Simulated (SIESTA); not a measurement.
**FeO2 under changes of volume**

One of the cells (12.715 Å³/atom); the others are scaled copies at fixed shape and fractional positions:

```
Fe O
1.0
     1.49585    0.86363    4.92114
    -1.49585    0.86363    4.92114
     0.00000   -1.72726    4.92114
Fe O
1 2
Direct
  0.50000 0.50000 0.50000
  0.23208 0.23208 0.23208
  0.76792 0.76792 0.76792
```

The cell comes from a database or a generator and needn't be the stable form of this composition.

```yaml
Program: SIESTA 5.4.2
Functional: LDA
Potentials_or_basis: PseudoDojo 0.4 standard (LDA files)
Basis: DZP (energy shift 0.003 Ry; two zetas on semicore shells)
Grid_cutoff: 800 Ry
Energy_shift: 0.003 Ry
k_mesh: 8 × 8 × 8
Occupations: fermi-dirac, width 0.05 eV
Spin: collinear spin, ferromagnetic start
Starting_moments: "[3.0, 0.0, 0.0] μB"
```

```csv
volume (Å³/atom),energy over the lowest point (meV/atom),pressure (GPa),largest force (eV/Å)
11.952,0.00,-21.9,1.167
12.206,36.71,-24.1,1.385
12.461,76.78,-26.1,1.584
12.715,119.85,-27.9,1.767
12.969,165.50,-29.4,1.933
13.224,213.25,-30.6,2.081
13.478,?,?,?
```

**Question.** What does the run at 13.478 Å³/atom give?

**Answer.** Energy over the lowest point 262.85 meV/atom; pressure -31.7 GPa; largest force 2.214 eV/Å.

Worked out: A Birch-Murnaghan fit of order 3 (a polynomial in V^(-2/3)) to the other rows has no minimum within the range. It gives 262.73 meV/atom at 13.478 Å³/atom, against the run's 262.85, and -dE/dV = -31.7 GPa, against -31.7.

Energies are extrapolated to zero smearing.

Caveats: short orbitals over semicore shells can move pressures by several GPa; the basis of atomic orbitals isn't converged, which shifts pressures, moduli and gaps; a cell with one magnetic atom can't hold antiferromagnetic order, which such compounds often take; forces of over 1 eV/Å show positions far from the minimum, so gaps and moduli don't describe the material at rest; the cell as given lies far from equilibrium (some runs).

Run times: 6 of the runs behind this (LDA single point; inputs of 3 atoms) needed 2.7 to 3.3 min of wall time each (median 3.1 min), on one thread of Arm Neoverse V2. Launch command of the longest: `siesta < FeO2.fdf > FeO2.out 2>&1`. The hosts were shared with other jobs.
